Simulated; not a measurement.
## TiNi: the effect of target pressure

Crystal: TiNi.

```
Ni Ti
1.0
     2.98807    0.00000    0.00000
     0.00000    2.98807    0.00000
     0.00000    0.00000    2.98807
Ni Ti
1 1
Direct
  0.00000 0.00000 0.00000
  0.50000 0.50000 0.50000
```

The cell comes from a database or a generator and needn't be the stable form of this composition.

Alike in all runs:

| Property | Result |
| --- | --- |
| Program | unnamed code |
| Task | relaxation of cell and atoms |
| Functional | PBEsol |
| Potentials or basis | all-electron LAPW, scalar-relativistic |
| Basis error allowed | 0.001 eV/atom |
| k mesh | 9 × 9 × 9 |
| Occupations | fermi-dirac, width 0.05 eV |
| Spin | collinear spin, ferromagnetic start |
| Starting moments | [1.0, 1.0] μB |

Each run relaxes the cell or the atoms first.

```tsv
target pressure	relaxed volume (Å³/atom)
0 GPa	13.10
5 GPa	12.75
10 GPa	12.44
20 GPa	?
30 GPa	11.50
```

What does the run with target pressure 20 GPa give?

Relaxed volume 11.93 Å³/atom.

Worked out: In Murnaghan's law V^(-B') rises as a straight line in P. The other rows fit best with B' = 4.2, V0 = 13.10 Å³/atom and B0 = 173 GPa, which gives 11.92 Å³/atom at 20 GPa, against the run's 11.93.

Caveats: the starting moments weren't kept.

Time and hardware: 5 timed runs behind this (PBEsol cell relaxation; inputs of 2 atoms) took 24 to 38 s of wall time each (median 33 s), on 2 threads of AMD EPYC 7R43 (Zen 3). Launch command: `dft run input.yaml --threads 2 --pin off --max-ram 6144MiB --backend cpu --events-out ev --progress --plain --runs-dir out`. The hosts were shared, so the times are rough. The program was a development build.
